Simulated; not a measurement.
**ZnH2O2: a single-point run**

Aim: the field gradients at the nuclei of ZnH2O2, from a sound single-point run.

Program: an electronic-structure code. Level of theory: Kohn-Sham DFT, with the functional, basis and potentials that each input names. These are calculated values, not measurements.

1 further run of the same task is left out (set aside as unsound or not needed).

### 1 Starting point

It takes space group P2_12_12_1 (No. 19, orthorhombic). Conventional cell: a = 5.438 Å, b = 5.958 Å, c = 6.338 Å, α = 90.00°, β = 90.00°, γ = 90.00°. Zn (site symmetry 1) has 4 O at 1.96 to 2.05 Å as nearest neighbours. H (site symmetry 1) has 1 O at 0.99 Å as nearest neighbours. H (site symmetry 1) has 1 O at 0.98 Å as nearest neighbours. O (site symmetry 1) has 1 H at 0.99 Å as nearest neighbours. O (site symmetry 1) is surrounded by 1 H at 0.98 Å.

Structure file:

```cif
data_structure
_symmetry_space_group_name_H-M 'P 1'
_symmetry_Int_Tables_number 1
_cell_length_a 5.4377
_cell_length_b 5.9578
_cell_length_c 6.3383
_cell_angle_alpha 90.000
_cell_angle_beta 90.000
_cell_angle_gamma 90.000
_cell_volume 205.34
loop_
_atom_site_label
_atom_site_type_symbol
_atom_site_fract_x
_atom_site_fract_y
_atom_site_fract_z
_atom_site_occupancy
Zn1 Zn 0.88399 0.54900 0.21242 1
Zn2 Zn 0.11601 0.04900 0.28758 1
Zn3 Zn 0.38399 0.95100 0.78758 1
Zn4 Zn 0.61601 0.45100 0.71242 1
H1 H 0.33457 0.40096 0.27971 1
H2 H 0.66543 0.90096 0.22029 1
H3 H 0.83457 0.09904 0.72029 1
H4 H 0.16543 0.59904 0.77971 1
H5 H 0.81660 0.77552 0.89794 1
H6 H 0.18340 0.27552 0.60206 1
H7 H 0.31660 0.72448 0.10206 1
H8 H 0.68340 0.22448 0.39794 1
O1 O 0.18305 0.36523 0.19897 1
O2 O 0.81695 0.86523 0.30103 1
O3 O 0.68305 0.13477 0.80103 1
O4 O 0.31695 0.63477 0.69897 1
O5 O 0.85205 0.61450 0.89684 1
O6 O 0.14795 0.11450 0.60316 1
O7 O 0.35205 0.88550 0.10316 1
O8 O 0.64795 0.38550 0.39684 1
```

### 2 The run

The input, input.yaml:

```yaml
crystal:
  lattice:
    - [5.437704, 0.0, 0.0]
    - [0.0, 5.95784, 0.0]
    - [0.0, 0.0, 6.338268]
  atoms:
    - { symbol: Zn, position: [0.883988, 0.549, 0.212424] }
    - { symbol: Zn, position: [0.116012, 0.049, 0.287576] }
    - { symbol: Zn, position: [0.383988, 0.951, 0.787576] }
    - { symbol: Zn, position: [0.616012, 0.451, 0.712424] }
    - { symbol: H, position: [0.334573, 0.400959, 0.279713] }
    - { symbol: H, position: [0.665427, 0.900959, 0.220287] }
    - { symbol: H, position: [0.834573, 0.099041, 0.720287] }
    - { symbol: H, position: [0.165427, 0.599041, 0.779713] }
    - { symbol: H, position: [0.816598, 0.775518, 0.897938] }
    - { symbol: H, position: [0.183402, 0.275518, 0.602062] }
    - { symbol: H, position: [0.316598, 0.724482, 0.102062] }
    - { symbol: H, position: [0.683402, 0.224482, 0.397938] }
    - { symbol: O, position: [0.183054, 0.365226, 0.198966] }
    - { symbol: O, position: [0.816946, 0.865226, 0.301034] }
    - { symbol: O, position: [0.683054, 0.134774, 0.801034] }
    - { symbol: O, position: [0.316946, 0.634774, 0.698966] }
    - { symbol: O, position: [0.852054, 0.6145, 0.896844] }
    - { symbol: O, position: [0.147946, 0.1145, 0.603156] }
    - { symbol: O, position: [0.352054, 0.8855, 0.103156] }
    - { symbol: O, position: [0.647946, 0.3855, 0.396844] }
kpoints:
  mp_grid: { grid: [1, 1, 1] }
scf:
  occupations: { method: tetrahedron }
hamiltonian:
  xc: pbe
  pseudopotentials: { kind: nc }
output:
  forces: true
  stress: true
  populations: true
  efg:
    quadrupole_moments_barn: { Zn: 0.122, H: 0.00285783, O: -0.02558 }
    contact_densities: true
```

Run with:

```sh
dft run input.yaml --threads 1 --pin off --max-ram 2560MiB --backend cpu --events-out ev --progress --plain --runs-dir out
```

Standard output:

```text
Error: output.efg without hamiltonian.pseudopotentials.kind: paw|paw_fr|all_electron or hamiltonian.pseudopotentials.kind: all_electron — the all-electron EFG reconstruction needs the PAW one-centre densities; drop the efg request, or set kind: paw (paw_fr under spin-orbit coupling) (under a functional that reads the kinetic-energy density, kind: paw is refused in some combinations and carries risks of its own in the rest: see hamiltonian.xc for the refusals and hamiltonian.pseudopotentials.kind for the risks, both in the input reference; kind: paw is refused beside gw.static_remainder)
```

Wall time 0.01 s (1 thread of Arm Neoverse V1, shared host); peak memory 0.06 GiB.

### 3 Diagnosis

The run ended at the input check. Its message: «output.efg without hamiltonian.pseudopotentials.kind: paw|paw_fr|all_electron or hamiltonian.pseudopotentials.kind: all_electron — the all-electron EFG reconstruction needs the PAW one-centre densities; drop the efg request ...»

The program refuses this combination of settings.

What to do: leave the request out or change the method.

### 4 What came out

| quantity | value |
| --- | --- |
| ending | refused |
| cause | not implemented for this set-up |

**Reading.** The run has to be repeated with the input mended.
